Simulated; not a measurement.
The same calculation of LiYTl₂Cl₆, space group Fm-3m as a Python script and as an input file (the Python package of the program (0.2.0)).

`liytl2cl6.py`:
```python
"""Ground state of LiYTl2Cl6 at the given structure."""

from pathlib import Path
import warnings

import dft as az
import numpy as np

warnings.simplefilter("ignore", az.DeckWarning)

crystal = (
    az.Lattice.from_parameters(7.339883, 7.339883, 7.339883, alpha=60.0, beta=60.0, gamma=60.0)
    .atom("Li", [0.5, 0.5, 0.5])
    .atom("Y", [0.0, 0.0, 0.0])
    .atom("Tl", [0.25, 0.25, 0.25])
    .atom("Tl", [0.75, 0.75, 0.75])
    .atom("Cl", [0.746865, 0.253135, 0.746865])
    .atom("Cl", [0.746865, 0.746865, 0.253135])
    .atom("Cl", [0.746865, 0.253135, 0.253135])
    .atom("Cl", [0.253135, 0.746865, 0.253135])
    .atom("Cl", [0.253135, 0.253135, 0.746865])
    .atom("Cl", [0.253135, 0.746865, 0.746865])
)

# the calculation
model = (
    crystal.calculation()
    .functional("pbe")
    .pseudopotentials("paw")
    .basis(550)
    .kpoints(mesh=(3, 3, 3))
    .occupations("fixed")
    .density()
    .potential()
    .electron_localization_function()
    .output_files(volumetric_format="npy")
    .band_table()
)
result = model.run(threads=1, backend="cpu")
report = result.report

n_atoms = len(report["lattice"]["sites"])
print("F =", round(report["free_energy_ev"], 4), "eV for", n_atoms, "atoms")
print("E(sigma -> 0) =", round(report["energy_sigma0_ev"], 4), "eV, TS =", round(report["entropy_ts_ev"], 5), "eV")
print("closed by", report["closed_by"], "after", report["n_iterations"], "iterations")

folder = Path(result.write_results("fields"))
for name in sorted(p.name for p in folder.glob("*.npy")):
    field = np.load(folder / name)
    print(f"{name:16s} {str(field.shape):16s} min {field.min():10.4f}  mean {field.mean():10.4f}  max {field.max():10.4f}")

fermi = report["fermi_energy_ev"]
print("levels less the Fermi level (eV) at the first k-points")
for k, levels in list(zip(report["kpoints_frac"], report["eigenvalues_ev"]))[:6]:
    print("k = ({:.3f}, {:.3f}, {:.3f})".format(*k))
    print("   ", " ".join(f"{e - fermi:.3f}" for e in levels))

rho = result.density()
total = sum(ch.density_e_per_ang3 for ch in rho.channels[:2]) if len(rho.channels) < 3 else rho.channels[0].density_e_per_ang3
print("grid", rho.dims, "electrons", round(float(total.mean() * rho.cell_volume_ang3), 4))
profile = total.mean(axis=(0, 1))
print("planar average along grid axis 2 (e/A^3):")
print(np.array2string(profile[:: max(len(profile) // 16, 1)], precision=4))
```

```console
$ python liytl2cl6.py
F = -33435.7142 eV for 10 atoms
E(sigma -> 0) = -33435.7142 eV, TS = 0.0 eV
closed by deck_thresholds after 6 iterations
elf.npy          (60, 60, 60)     min     0.0040  mean     0.3052  max     0.9993
rho.npy          (60, 60, 60)     min    -0.2472  mean     0.2933  max     9.4308
v_es.npy         (60, 60, 60)     min   -58.8843  mean     2.8879  max     9.4356
v_tot.npy        (60, 60, 60)     min   -87.6339  mean    -5.5105  max     6.3853
levels less the Fermi level (eV) at the first k-points
k = (0.000, 0.000, 0.000)
    -43.759 -40.652 -20.718 -20.718 -20.718 -13.174 -12.676 -12.676 -12.659 -12.659 -12.659 -9.144 -9.144 -9.142 -9.142 -9.142 -9.135 -9.135 -9.132 -9.132 -9.132 -3.055 -2.995 -2.924 -2.177 -2.177 -2.177 -2.064 -2.064 -2.064 -1.512 -1.512 -0.623 -0.623 -0.623 -0.409 -0.409 -0.409 -0.003 -0.003 -0.003 4.975 4.975 4.975 6.022 6.022 6.022 6.292 6.292 6.292 7.262
k = (0.000, 0.000, 0.333)
    -43.759 -40.652 -20.718 -20.718 -20.718 -13.061 -12.782 -12.759 -12.759 -12.572 -12.572 -9.147 -9.147 -9.144 -9.142 -9.142 -9.141 -9.141 -9.139 -9.136 -9.136 -3.409 -3.360 -2.684 -2.152 -2.152 -1.972 -1.854 -1.854 -1.360 -1.360 -1.179 -0.897 -0.897 -0.531 -0.481 -0.390 -0.390 -0.240 -0.240 -0.171 4.541 4.882 5.170 5.170 5.538 5.753 5.753 5.819 5.819 7.096
k = (0.000, 0.333, 0.333)
    -43.759 -40.652 -20.718 -20.718 -20.718 -13.047 -12.838 -12.670 -12.661 -12.661 -12.628 -9.152 -9.147 -9.147 -9.145 -9.144 -9.144 -9.142 -9.138 -9.136 -9.133 -3.535 -3.420 -2.696 -2.160 -1.865 -1.865 -1.627 -1.627 -1.519 -1.163 -1.161 -0.951 -0.951 -0.716 -0.525 -0.525 -0.423 -0.423 -0.401 0.000 4.514 5.004 5.117 5.117 5.263 5.386 5.386 5.984 5.984 6.573
k = (0.000, 0.333, -0.333)
    -43.759 -40.652 -20.718 -20.718 -20.718 -12.945 -12.916 -12.758 -12.670 -12.647 -12.571 -9.150 -9.149 -9.147 -9.147 -9.145 -9.144 -9.144 -9.139 -9.138 -9.136 -3.569 -3.531 -2.471 -2.299 -2.047 -1.646 -1.577 -1.554 -1.259 -1.210 -0.921 -0.910 -0.899 -0.893 -0.706 -0.539 -0.443 -0.393 -0.373 -0.214 4.518 4.742 4.921 5.199 5.293 5.311 5.339 5.657 5.818 6.738
grid (60, 60, 60) electrons 82.0
planar average along grid axis 2 (e/A^3):
[0.1952 0.1952 0.212  0.3252 0.4814 0.5317 0.4763 0.3113 0.1468 0.0969
 0.1166 0.0969 0.1468 0.3113 0.4763 0.5317 0.4814 0.3252 0.212  0.1952]
```

`input.yaml`:
```yaml
crystal:
  lattice: { a: 7.339883, b: 7.339883, c: 7.339883, alpha: 60.0, beta: 60.0, gamma: 60.0 }
  atoms:
    - { symbol: Li, position: [0.5, 0.5, 0.5] }
    - { symbol: "Y", position: [0.0, 0.0, 0.0] }
    - { symbol: Tl, position: [0.25, 0.25, 0.25] }
    - { symbol: Tl, position: [0.75, 0.75, 0.75] }
    - { symbol: Cl, position: [0.746865, 0.253135, 0.746865] }
    - { symbol: Cl, position: [0.746865, 0.746865, 0.253135] }
    - { symbol: Cl, position: [0.746865, 0.253135, 0.253135] }
    - { symbol: Cl, position: [0.253135, 0.746865, 0.253135] }
    - { symbol: Cl, position: [0.253135, 0.253135, 0.746865] }
    - { symbol: Cl, position: [0.253135, 0.746865, 0.746865] }
basis:
  ecutwfc: 550.0
kpoints:
  mp_grid: { grid: [3, 3, 3] }
hamiltonian:
  xc: pbe
  pseudopotentials: { kind: paw }
scf:
  occupations: { method: fixed }
output:
  write_density: true
  write_potential: true
  volumetric_format: npy
  elf: true
  eigenvalues: true
```

Launched from the shell:
```console
$ dft run input.yaml --threads 1 --pin off --max-ram 3072MiB --backend cpu --events-out ev --progress --plain --runs-dir out
Engine: dft, x86_64-unknown-linux-gnu
Pseudopotentials: kind: paw
Pseudopotential: Li, paw, valence charge 3, recommended cutoff 420 eV (normal), Li.paw
Pseudopotential: Y, paw, valence charge 11, recommended cutoff 420 eV (normal), Y.paw
Pseudopotential: Tl, paw, valence charge 13, recommended cutoff 420 eV (normal), Tl.paw
Pseudopotential: Cl, paw, valence charge 7, recommended cutoff 420 eV (normal), Cl.paw
Functional definition: PBE
  parameter kappa = 0.804
  parameter beta = 0.06672455060314922
  exchange = pbe_x(kappa = kappa, mu = beta*pi^2/3)
  correlation = pbe_c(beta = beta)
Crystal: 10 atoms, lattice volume = 279.610 Å³
Basis set: ecut = 550 eV, 8099 PW (Γ)
Bands: 51, of which v1, the nominal top of the filled ones, is band 41 counted from 1 (40 counted from 0)
Symmetry: 48 space group operations
Space group: Fm-3m (ITA 225), of the structure as read, at distance tolerance 6.5e-5 Å
k-points: 4 of 27
Non-local potential: Li, projectors of the file, l = 0: 3, l = 1: 2, l = 2: 1
Non-local potential: Y, projectors of the file, l = 0: 3, l = 1: 2, l = 2: 2, l = 3: 1
Non-local potential: Tl, projectors of the file, l = 0: 2, l = 1: 2, l = 2: 2, l = 3: 1
Non-local potential: Cl, projectors of the file, l = 0: 2, l = 1: 2, l = 2: 2
PAW form: soft (Blöchl's): semilocal exchange-correlation on the pseudo side does not see the compensation charge
PAW one-centre angular grid: Li, 110 points (default); XC on 64 Gauss nodes
PAW one-centre angular grid: Y, 590 points (default); XC on 64 Gauss nodes
PAW one-centre angular grid: Tl, 590 points (default); XC on 64 Gauss nodes
PAW one-centre angular grid: Cl, 110 points (default); XC on 64 Gauss nodes
Initial density: superposition of atomic densities (neutral atoms: chi_scale 0, normalization atom), corrected by the library's trained network
Initial wavefunctions: pseudopotential atomic-orbital guess
Functional: x = pbe(κ = 0.804, μ = 0.2195149727645171), c = pbe(β = 0.06672455060314922)
SCF iter   1: F=—  HF=-33435.715322 eV  |F-HF|=—  |Δ(HF+E_count)|=         —  Δρ=6.11e-4  dr2=4.61e-3  ethr=1.77e-3  ⟨swp⟩=5.0  Hψ=752  notcnv=0  defer=23
preconditioner: auto → Resta (q_TF=auto, 2.224 Å⁻¹)  ε∞=4.0  [insulator: Δε(μ)=4.530 eV  Ē_g=10.868 eV  n_scr=58 (ndim 8)  ℏωp=18.8 eV  f_vac=0.020  ε∞_Penn≈4.0]
SCF iter   2: F=—  HF=-33435.714129 eV  |F-HF|=—  |Δ(HF+E_count)|=   1.19e-3  Δρ=3.00e-4  dr2=8.84e-4  ethr=5.63e-6  ⟨swp⟩=2.5  Hψ=311  notcnv=0  defer=31
SCF iter   3: F=—  HF=-33435.713975 eV  |F-HF|=—  |Δ(HF+E_count)|=   1.54e-4  Δρ=1.03e-4  dr2=9.01e-5  ethr=1.08e-6  ⟨swp⟩=2.0  Hψ=281  notcnv=0  defer=31
SCF iter   4: F=—  HF=-33435.714218 eV  |F-HF|=—  |Δ(HF+E_count)|=   2.43e-4  Δρ=2.91e-5  dr2=7.22e-6  ethr=1.10e-7  ⟨swp⟩=2.5  Hψ=337  notcnv=0  defer=19
SCF iter   5: F=—  HF=-33435.714220 eV  |F-HF|=—  |Δ(HF+E_count)|=   1.79e-6  Δρ=1.00e-5  dr2=3.95e-7  ethr=8.80e-9  ⟨swp⟩=2.0  Hψ=278  notcnv=0  defer=19
SCF iter   6: F=-33435.714220 eV  HF=-33435.714220 eV  |F-HF|=2.54e-8  |Δ(HF+E_count)|=   3.99e-7  Δρ=2.28e-6  dr2=1.36e-8  ethr=1.22e-10  ⟨swp⟩=10.0  Hψ=784  notcnv=0
SCF 1 converged in 6 iterations: F = -33435.714220 eV  dr2 = 1.36e-8
  greatest PAW one-centre occupation: 1.000 electrons in one spin orbital (limit 2), on the Li atom at site 0 (counted from 0), in its partial waves of l = 0
SCF converged after 6 iterations
Free energy (F): -33435.714220 eV
Harris-Foulkes:  -33435.714220 eV  (|F-HF|=2.54e-8)
Internal energy: -33435.714220 eV  (E = F + TS)
E sigma→0 (E₀):  -33435.714220 eV
Fermi energy:    2.504533 eV
--- Per-component energies (eV) ---
  E_band       = -478.669961
  E_kinetic    = 1954.192045
  E_local      = -4536.764261  (includes V_loc(G=0)·N_el)
  E_nonlocal   = 822.820706
  E_hartree    = 1547.835569
  E_xc         = -1289.948360
  E_vxc        = -1230.145911  (∫ρ·V_xc dr)
  E_paw        = -27125.329716  (= ΣΔE_a)
  E_vpaw       = -584.445266  (= ΣTr[D̂ρ^β])
  E_aug_tail   = 0.000069  (compensation charges beyond the density's cutoff)
  E_ewald      = -4808.520273
  E_smearing   = -0.000000  (= −TS)
  E_closure    = 0.000000  (closes the sum)
  Σ components = -33435.714220   (vs F -33435.714220, Δ=0.00e0)
--- Band table (eV) ---
  k-point 0: bands = ["-41.2541", "-38.1470", "-18.2133", "-18.2133", "-18.2133", "-10.6694", "-10.1715", "-10.1715", "-10.1546", "-10.1546", "-10.1546", "-6.6391", "-6.6391", "-6.6373", "-6.6373", "-6.6373", "-6.6307", "-6.6307", "-6.6274", "-6.6274", "-6.6274", "-0.5501", "-0.4908", "-0.4195", "0.3274", "0.3274", "0.3274", "0.4408", "0.4408", "0.4408", "0.9921", "0.9921", "1.8817", "1.8817", "1.8817", "2.0957", "2.0957", "2.0957", "2.5018", "2.5018", "2.5018", "7.4793", "7.4793", "7.4793", "8.5268", "8.5268", "8.5268", "8.7967", "8.7967", "8.7967", "9.7668"]
  k-point 1: bands = ["-41.2541", "-38.1470", "-18.2135", "-18.2132", "-18.2132", "-10.5560", "-10.2773", "-10.2545", "-10.2545", "-10.0674", "-10.0674", "-6.6423", "-6.6423", "-6.6395", "-6.6377", "-6.6377", "-6.6361", "-6.6361", "-6.6349", "-6.6315", "-6.6315", "-0.9049", "-0.8557", "-0.1794", "0.3530", "0.3530", "0.5323", "0.6510", "0.6510", "1.1448", "1.1448", "1.3256", "1.6077", "1.6077", "1.9736", "2.0236", "2.1143", "2.1143", "2.2645", "2.2645", "2.3332", "7.0457", "7.3863", "7.6745", "7.6745", "8.0429", "8.2580", "8.2580", "8.3239", "8.3239", "9.6004"]
  k-point 2: bands = ["-41.2541", "-38.1470", "-18.2134", "-18.2133", "-18.2133", "-10.5424", "-10.3336", "-10.1652", "-10.1568", "-10.1568", "-10.1239", "-6.6470", "-6.6425", "-6.6425", "-6.6404", "-6.6397", "-6.6397", "-6.6370", "-6.6331", "-6.6314", "-6.6282", "-1.0309", "-0.9159", "-0.1917", "0.3447", "0.6397", "0.6397", "0.8777", "0.8777", "0.9853", "1.3419", "1.3439", "1.5530", "1.5530", "1.7887", "1.9798", "1.9798", "2.0813", "2.0813", "2.1036", "2.5045", "7.0187", "7.5081", "7.6212", "7.6212", "7.7675", "7.8908", "7.8908", "8.4889", "8.4889", "9.0773"]
  k-point 3: bands = ["-41.2541", "-38.1470", "-18.2135", "-18.2134", "-18.2132", "-10.4403", "-10.4114", "-10.2534", "-10.1654", "-10.1421", "-10.0664", "-6.6451", "-6.6445", "-6.6422", "-6.6421", "-6.6404", "-6.6398", "-6.6397", "-6.6343", "-6.6337", "-6.6316", "-1.0642", "-1.0263", "0.0332", "0.2053", "0.4573", "0.8589", "0.9280", "0.9502", "1.2452", "1.2949", "1.5832", "1.5946", "1.6056", "1.6119", "1.7981", "1.9654", "2.0619", "2.1112", "2.1319", "2.2903", "7.0227", "7.2468", "7.4256", "7.7031", "7.7976", "7.8154", "7.8430", "8.1615", "8.3222", "9.2426"]
```

Notes:
- Total energies depend on the potentials; only differences at equal settings carry meaning. A total without «per atom» is that of the cell as typed.
- The run is spin-unpolarised.
- With fixed filling the reported Fermi level is the top filled level among the k-points of the SCF.
- Densities and potentials on the grid are those of the valence electrons, and inside the cores they hang on the potentials used.
- The structure comes from a database of computed cells and needn't be a stable or known phase.
- Levels are Kohn-Sham eigenvalues on this mesh, without spin-orbit coupling.

(Lines on the test bed's own set-up are left out of the output.)

Time and hardware: 3 timed runs behind this (inputs of 10 atoms) took 4.6 to 5.3 s of wall time each, on one thread (processor not recorded). The program was a development build.
